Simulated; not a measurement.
Crystal: ZrTiN2.

```xyz
4
Lattice="1.5739 0.9087 5.1182 -1.5739 0.9087 5.1182 0.0000 -1.8174 5.1182" Properties=species:S:1:pos:R:3 pbc="T T T"
Zr    0.0000    0.0000    7.6772
Ti    0.0000    0.0000    0.0000
N     0.0000    0.0000    3.9357
N     0.0000    0.0000   11.4187
```

The cell comes from a database or a generator and needn't be the stable form of this composition.

- Program: an electronic-structure code
- Task: relaxation of cell and atoms
- Functional: HSE06
- Potentials or basis: built-in PAW
- Cutoff: 420 eV (not typed: the program's choice for these potentials)
- k mesh: 6 × 6 × 6
- Occupations: fermi-dirac, width 0.05 eV
- Spin: no spin polarisation

At the start: volume 10.98 Å³/atom.

How do energy, volume and symmetry change on relaxing?

It ends after 8 steps and the volume is 10.59 Å³/atom (-3.5 %); space group R-3m (No. 166, to 0.05 Å).

The path:
| step | energy change (eV) | largest force (eV/Å) | volume (Å³) |
| --- | --- | --- | --- |
| 1 | 0.0000 | 0.2419 | 43.92 |
| 2 | -0.0456 | 0.2566 | 41.85 |
| 3 | -0.0540 | 0.0175 | 42.43 |
| 4 | -0.0542 | 0.0212 | 42.41 |
| 5 | -0.0544 | 0.0028 | 42.37 |
| 6 | -0.0515 | 0.0026 | 42.37 |
| 7 | -0.0515 | 0.0000 | 42.36 |
| 8 | -0.0515 | 0.0001 | 42.36 |

Final structure:
```
Zr Ti N
1.0
     1.55419    0.89731    5.06263
    -1.55419    0.89731    5.06263
     0.00000   -1.79463    5.06263
Zr Ti N
1 1 2
Direct
  0.50000 0.50000 0.50000
  0.00000 0.00000 0.00000
  0.25574 0.25574 0.25574
  0.74426 0.74426 0.74426
```

Caveat: the k mesh is coarse (spacing up to 0.39 Å⁻¹), so the values aren't converged, least of all with exact exchange; the plane-wave basis is chosen anew once the cell has moved, so the energies of steps on either side of that aren't comparable; the pressure holds a Pulay correction of +0.4 GPa for the finite cutoff; the PAW data sets come from PBE, with cores solved anew for the run's functional, which leaves a small shift of forces and pressure.

The HSE06 cell relaxation behind this (4 atoms in its input) took 4.9 min of wall time on one NVIDIA H100 GPU, with 2 threads of AMD EPYC 7R13 (Zen 3). The host was shared with other jobs. The program was a development build.
